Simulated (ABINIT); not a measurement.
# HgSe (F-43m) in ABINIT: a series of runs

Aim: see how the results for HgSe move with the level of theory and the settings. Levels: LDA, WC. Tasks: equation of state, band structure.

Program: ABINIT 10.8.3 (patched build). These are calculated values, not measurements. Logs are shortened: lines on timing, memory, paths and dates and some standing lists are left out, and cuts for length are marked. The log counts tension as positive stress, the text compression.

**What was measured.**

“The pseudo-binary mercury chalcogenide alloy HgSe0.7S0.3 at high pressure: a mechanism of the zinc blende/cinnabar reconstructive phase transition”, 2002, arxiv:cond-mat/0209548 quotes, for a bulk crystal of HgSe: bulk modulus 51.6 ± 0.2 GPa.

The runs below are set against these values where they give the same quantity.

## Step 1: Starting point

The structure is cubic, space group F-43m (No. 216). The conventional cell has a = 6.078 Å, b = 6.078 Å, c = 6.078 Å, α = 90.00°, β = 90.00°, γ = 90.00°. Hg (site symmetry -43m) has 4 Se at 2.63 Å as nearest neighbours. Around Se (site symmetry -43m) lie 4 Hg at 2.63 Å.

## Step 2: Equation of state, LDA

run.abi reads:

```
ndtset 7
getwfk -1
scalecart1 3*0.9795861087
scalecart2 3*0.9864848297
scalecart3 3*0.9932883884
scalecart4 3*1.0000000000
scalecart5 3*1.0066227096
scalecart6 3*1.0131594038
scalecart7 3*1.0196128224

pp_dirpath "./"
pseudos "Hg.LDA_PW-JTH.xml, Se.LDA_PW-JTH.xml"

acell 3*1.0
rprim
     0.0000000000     5.7428776927     5.7428776927
     5.7428776927     0.0000000000     5.7428776927
     5.7428776927     5.7428776927     0.0000000000
ntypat 2
znucl 80 34
natom 2
typat 1 2
xred
     0.0000000000     0.0000000000     0.0000000000
     0.7500000000     0.7500000000     0.7500000000

ecut 20.0
pawecutdg 40.0

kptopt 1
ngkpt 8 8 8
nshiftk 1
shiftk 0.0 0.0 0.0

ixc 7

nband 13
occopt 3
tsmear 0.05 eV

nstep 100
tolvrs 1.0e-9

iomode 3
prtwf 1
prtden 0
prteig 0
prtebands 0
enunit 2
```

Potentials or basis: JTH PAW LDA v2.0.

Command:

```
$ abinit run.abi > log 2>&1
```

run.abo:

```text
.Version 10.8.3 of ABINIT
 DATASET    1 : space group F-4 3 m (#216); Bravais cF (face-center cubic)
================================================================================
 Values of the parameters that define the memory need for DATASET  1.
     intxc =       0    ionmov =       0      iscf =      17    lmnmax =      18
     lnmax =       6     mgfft =      36  mpssoang =       3    mqgrid =    3001
     natom =       2  nloc_mem =       2    nspden =       1   nspinor =       1
    nsppol =       1      nsym =      24    n1xccc =       1    ntypat =       2
    occopt =       3   xclevel =       1
       mpw =        1540          nfft =       46656          nkpt =          29
 PAW method is used; the additional fine FFT grid is defined by:
   mgfftf=        48    nfftf =    110592
================================================================================
================================================================================
[... 71 lines left out ...]
 DATASET    7 : space group F-4 3 m (#216); Bravais cF (face-center cubic)
================================================================================
 Values of the parameters that define the memory need for DATASET  7.
     intxc =       0    ionmov =       0      iscf =      17    lmnmax =      18
     lnmax =       6     mgfft =      36  mpssoang =       3    mqgrid =    3001
     natom =       2  nloc_mem =       2    nspden =       1   nspinor =       1
    nsppol =       1      nsym =      24    n1xccc =       1    ntypat =       2
    occopt =       3   xclevel =       1
       mpw =        1732          nfft =       46656          nkpt =          29
 PAW method is used; the additional fine FFT grid is defined by:
   mgfftf=        48    nfftf =    110592
================================================================================
================================================================================

--------------------------------------------------------------------------------
------------- Echo of variables that govern the present computation ------------
--------------------------------------------------------------------------------
 -outvars: echo values of preprocessed input variables --------
            acell      1.0000000000E+00  1.0000000000E+00  1.0000000000E+00 Bohr
              amu      2.00590000E+02  7.89600000E+01
             ecut      2.00000000E+01 Hartree
           enunit           2
           getwfk          -1
              ixc           7
           jdtset        1    2    3    4    5    6    7
         kptrlatt        8    0    0      0    8    0      0    0    8
          kptrlen1     6.36468874E+01
          kptrlen2     6.40951197E+01
          kptrlen3     6.45371690E+01
          kptrlen4     6.49732442E+01
          kptrlen5     6.54035431E+01
          kptrlen6     6.58282533E+01
          kptrlen7     6.62475529E+01
            natom           2
            nband          13
           ndtset           7
            ngfft          36      36      36
          ngfftdg          48      48      48
             nkpt          29
            nstep         100
             nsym          24
           ntypat           2
           occopt           3
        pawecutdg      4.00000000E+01 Hartree
           prtden           0
        prtebands           0
           prteig           0
            rprim1     0.0000000000E+00  5.6256432117E+00  5.6256432117E+00
                       5.6256432117E+00  0.0000000000E+00  5.6256432117E+00
                       5.6256432117E+00  5.6256432117E+00  0.0000000000E+00
            rprim2     0.0000000000E+00  5.6652617227E+00  5.6652617227E+00
                       5.6652617227E+00  0.0000000000E+00  5.6652617227E+00
                       5.6652617227E+00  5.6652617227E+00  0.0000000000E+00
            rprim3     0.0000000000E+00  5.7043337282E+00  5.7043337282E+00
                       5.7043337282E+00  0.0000000000E+00  5.7043337282E+00
                       5.7043337282E+00  5.7043337282E+00  0.0000000000E+00
            rprim4     0.0000000000E+00  5.7428776927E+00  5.7428776927E+00
                       5.7428776927E+00  0.0000000000E+00  5.7428776927E+00
                       5.7428776927E+00  5.7428776927E+00  0.0000000000E+00
            rprim5     0.0000000000E+00  5.7809111039E+00  5.7809111039E+00
                       5.7809111039E+00  0.0000000000E+00  5.7809111039E+00
                       5.7809111039E+00  5.7809111039E+00  0.0000000000E+00
            rprim6     0.0000000000E+00  5.8184505392E+00  5.8184505392E+00
                       5.8184505392E+00  0.0000000000E+00  5.8184505392E+00
                       5.8184505392E+00  5.8184505392E+00  0.0000000000E+00
            rprim7     0.0000000000E+00  5.8555117330E+00  5.8555117330E+00
                       5.8555117330E+00  0.0000000000E+00  5.8555117330E+00
                       5.8555117330E+00  5.8555117330E+00  0.0000000000E+00
          spgroup         216
           tolvrs      1.00000000E-09
           tsmear      1.83746611E-03 Hartree
            typat      1  2
           useylm           1
           xangst1     0.0000000000E+00  0.0000000000E+00  0.0000000000E+00
                       4.4654432735E+00  4.4654432735E+00  4.4654432735E+00
           xangst2     0.0000000000E+00  0.0000000000E+00  0.0000000000E+00
                       4.4968910931E+00  4.4968910931E+00  4.4968910931E+00
           xangst3     0.0000000000E+00  0.0000000000E+00  0.0000000000E+00
                       4.5279051154E+00  4.5279051154E+00  4.5279051154E+00
           xangst4     0.0000000000E+00  0.0000000000E+00  0.0000000000E+00
                       4.5584999969E+00  4.5584999969E+00  4.5584999969E+00
           xangst5     0.0000000000E+00  0.0000000000E+00  0.0000000000E+00
                       4.5886896186E+00  4.5886896186E+00  4.5886896186E+00
           xangst6     0.0000000000E+00  0.0000000000E+00  0.0000000000E+00
                       4.6184871391E+00  4.6184871391E+00  4.6184871391E+00
           xangst7     0.0000000000E+00  0.0000000000E+00  0.0000000000E+00
                       4.6479050477E+00  4.6479050477E+00  4.6479050477E+00
            xcart1     0.0000000000E+00  0.0000000000E+00  0.0000000000E+00
                       8.4384648176E+00  8.4384648176E+00  8.4384648176E+00
            xcart2     0.0000000000E+00  0.0000000000E+00  0.0000000000E+00
                       8.4978925840E+00  8.4978925840E+00  8.4978925840E+00
            xcart3     0.0000000000E+00  0.0000000000E+00  0.0000000000E+00
                       8.5565005922E+00  8.5565005922E+00  8.5565005922E+00
            xcart4     0.0000000000E+00  0.0000000000E+00  0.0000000000E+00
                       8.6143165390E+00  8.6143165390E+00  8.6143165390E+00
            xcart5     0.0000000000E+00  0.0000000000E+00  0.0000000000E+00
                       8.6713666559E+00  8.6713666559E+00  8.6713666559E+00
            xcart6     0.0000000000E+00  0.0000000000E+00  0.0000000000E+00
                       8.7276758088E+00  8.7276758088E+00  8.7276758088E+00
            xcart7     0.0000000000E+00  0.0000000000E+00  0.0000000000E+00
                       8.7832675994E+00  8.7832675994E+00  8.7832675994E+00
             xred      0.0000000000E+00  0.0000000000E+00  0.0000000000E+00
                       7.5000000000E-01  7.5000000000E-01  7.5000000000E-01
            znucl       80.00000   34.00000

================================================================================

 chkinp: Checking input parameters for consistency, jdtset=   1.

 chkinp: Checking input parameters for consistency, jdtset=   2.
[... 46 lines left out ...]
 getcut: wavevector=  0.0000  0.0000  0.0000  ngfft=  48  48  48
         ecut(hartree)=     40.000   => boxcut(ratio)=   2.11914

--- Pseudopotential description ------------------------------------------------
- pspini: atom type   1  psp file is ./Hg.LDA_PW-JTH.xml
 Pseudopotential format is: paw10
 basis_size (lnmax)=  6 (lmn_size= 18), orbitals=   0   0   1   1   2   2
 Spheres core radius: rc_sph= 2.40020299
 Shapefunction is SIN type: shapef(r)=[sin(pi*r/rshp)/(pi*r/rshp)]**2
 Radius for shape functions =  2.25617906
 Compensation charge density is not taken into account in XC energy/potential

- pspini: atom type   2  psp file is ./Se.LDA_PW-JTH.xml
 Pseudopotential format is: paw10
 basis_size (lnmax)=  4 (lmn_size=  8), orbitals=   0   0   1   1
 Spheres core radius: rc_sph= 2.21132333
 Shapefunction is BESSEL type: shapef(r,l)=aa(1,l)*jl(q(1,l)*r)+aa(2,l)*jl(q(2,l)*r)
 Radius for shape functions =  2.00656599
 Compensation charge density is not taken into account in XC energy/potential

   1.30252869E+03                                ecore*ucvol(ha*bohr**3)
--------------------------------------------------------------------------------

[... 1358 lines left out ...]
-Cartesian components of stress tensor (GPa)         [Pressure= -3.1514E+00 GPa]
- sigma(1 1)=  3.15135938E+00  sigma(3 2)=  0.00000000E+00
- sigma(2 2)=  3.15135938E+00  sigma(3 1)=  0.00000000E+00
- sigma(3 3)=  3.15135938E+00  sigma(2 1)=  0.00000000E+00

== END DATASET(S) ==============================================================
================================================================================

 -outvars: echo values of variables after computation  --------
            acell      1.0000000000E+00  1.0000000000E+00  1.0000000000E+00 Bohr
           etotal1    -5.2074482509E+01
           etotal2    -5.2075287722E+01
           etotal3    -5.2075717299E+01
           etotal4    -5.2075815122E+01
           etotal5    -5.2075619839E+01
           etotal6    -5.2075164065E+01
           etotal7    -5.2074477165E+01
            fcart1    -0.0000000000E+00 -0.0000000000E+00 -0.0000000000E+00
                      -0.0000000000E+00 -0.0000000000E+00 -0.0000000000E+00
            fcart2    -0.0000000000E+00 -0.0000000000E+00 -0.0000000000E+00
                      -0.0000000000E+00 -0.0000000000E+00 -0.0000000000E+00
            fcart3     2.7658301313E-31 -9.2194337710E-32 -9.2194337710E-32
                      -2.7658301313E-31  9.2194337710E-32  9.2194337710E-32
            fcart4     2.7472669537E-31  3.6630226050E-31 -8.2418008612E-31
                      -2.7472669537E-31 -3.6630226050E-31  8.2418008612E-31
            fcart5     9.0973076855E-32 -2.7291923056E-31  9.0973076855E-32
                      -9.0973076855E-32  2.7291923056E-31 -9.0973076855E-32
[... 38 lines left out ...]
                       0.0000000000E+00  0.0000000000E+00  0.0000000000E+00
           xangst1     0.0000000000E+00  0.0000000000E+00  0.0000000000E+00
                       4.4654432735E+00  4.4654432735E+00  4.4654432735E+00
           xangst2     0.0000000000E+00  0.0000000000E+00  0.0000000000E+00
                       4.4968910931E+00  4.4968910931E+00  4.4968910931E+00
           xangst3     0.0000000000E+00  0.0000000000E+00  0.0000000000E+00
                       4.5279051154E+00  4.5279051154E+00  4.5279051154E+00
           xangst4     0.0000000000E+00  0.0000000000E+00  0.0000000000E+00
                       4.5584999969E+00  4.5584999969E+00  4.5584999969E+00
           xangst5     0.0000000000E+00  0.0000000000E+00  0.0000000000E+00
                       4.5886896186E+00  4.5886896186E+00  4.5886896186E+00
           xangst6     0.0000000000E+00  0.0000000000E+00  0.0000000000E+00
                       4.6184871391E+00  4.6184871391E+00  4.6184871391E+00
           xangst7     0.0000000000E+00  0.0000000000E+00  0.0000000000E+00
                       4.6479050477E+00  4.6479050477E+00  4.6479050477E+00
             xred      0.0000000000E+00  0.0000000000E+00  0.0000000000E+00
                       7.5000000000E-01  7.5000000000E-01  7.5000000000E-01
 Calculation completed.
```

It took 2.7 min on 1 thread of Arm Neoverse V2, shared host; peak memory 0.15 GiB.

Results:

| Quantity | Value |
| --- | --- |
| Equilibrium volume | 27.96 Å³/atom |
| Bulk modulus | 58 GPa |
| Pressure derivative of the bulk modulus | 5.0 |

Energy against volume, from the lowest point:
| volume (Å³/atom) | energy (meV/atom) |
| --- | --- |
| 26.383 | 18.13 |
| 26.944 | 7.18 |
| 27.505 | 1.33 |
| 28.067 | 0.00 |
| 28.628 | 2.66 |
| 29.189 | 8.86 |
| 29.751 | 18.20 |

Caveat: pressures at fixed basis lie under the slope of the energies. Spin-orbit coupling is left out, which matters for the levels of Hg.

[end of part 1 of 3]
